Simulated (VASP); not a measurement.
A calculation with VASP 6.6.1 of Sc2C (ASE script, structure from a POSCAR):

run.py

```python
from ase.calculators.vasp import Vasp
from ase.dft.bandgap import bandgap
from ase.io import read

atoms = read('POSCAR')
calc = Vasp(
    directory='calc',
    xc='lda',
    pp='LDA',
    setups='gw',
    prec='Accurate',
    encut=550,
    ediff=1e-06,
    ismear=0,
    sigma=0.05,
    lreal=False,
    lasph=True,
    nelm=100,
    algo='Normal',
    isif=2,
    lwave=False,
    lcharg=True,
    lelf=True,
    lvhar=True,
    kpts=[9, 9, 5],
    gamma=True,
    nbands=20,
)
atoms.calc = calc

print('energy (eV):', atoms.get_potential_energy())
print('free energy (eV):', atoms.get_potential_energy(force_consistent=True))
print('forces (eV/A):')
print(atoms.get_forces())
print('stress (eV/A^3, Voigt):', atoms.get_stress())
print('Fermi level (eV):', calc.get_fermi_level())
gap, top, bottom = bandgap(calc)
print('band gap (eV):', gap, 'from (spin, k, band)', top, 'to', bottom)
```

File POSCAR:

```
Sc2C
1.0
    3.3328371529      0.0000000000      0.0000000000
   -1.6664185764      2.8863216411      0.0000000000
    0.0000000000      0.0000000000      5.6498681600
Sc C
2 1
Direct
    0.3333333333      0.6666666667      0.2824363300
    0.6666666667      0.3333333333      0.7175636700
    0.0000000000      0.0000000000      0.5000000000
```

Potentials or basis: VASP PAW LDA potentials, release 64 (Sc_sv_GW, C_GW).

The run is started by

```console
$ python run.py
```

The cell comes from a database or a generator and needn't be the stable form of this composition.

Q: Write the same calculation in another form: native input, structure from a POSCAR.

A: As run:

INCAR

```
PREC = Accurate
ENCUT = 550
EDIFF = 1E-7
ISMEAR = 0
SIGMA = 0.05
LREAL = False
LASPH = True
NELM = 100
ALGO = Normal
ISIF = 2
LWAVE = False
LCHARG = False
GGA = CA
```

Contents of KPOINTS:

```
Automatic mesh
0
Gamma
  9 9 5
```

File POSCAR:

```
Sc2C
3.3328
    1.000011147654      0.000000000000      0.000000000000
   -0.500005573812      0.866035057939      0.000000000000
    0.000000000000      0.000000000000      1.695231685070
Sc C
2 1
Direct
    0.3333333333      0.6666666667      0.2824363300
    0.6666666667      0.3333333333      0.7175636700
    0.0000000000      0.0000000000      0.5000000000
```

Potentials or basis: VASP PAW LDA potentials, release 64 (Sc_sv_GW, C_GW).

Run with:

```sh
$ cat potpaw_LDA.64/Sc_sv_GW/POTCAR potpaw_LDA.64/C_GW/POTCAR > POTCAR
$ mpirun -np 1 vasp_std > vasp.out
```

Both were run:

|  | ASE script, structure from a POSCAR | native input, structure from a POSCAR |
| --- | --- | --- |
| Pressure | -7.1 GPa | -7.1 GPa |
| Largest force | 0.505 eV/Å | 0.504 eV/Å |
| Band gap on the k mesh | none (metal or under the smearing width) | none (metal or under the smearing width) |

Keys that steer only the numerical path or the files written may differ.

Cost: of two timed runs behind this (LDA single point; inputs of 3 atoms), the shorter took 35 s of wall time and the longer 43 s, on one MPI rank of Intel Xeon 6975P-C (Granite Rapids). The hosts were shared with other jobs, which can slow a run.
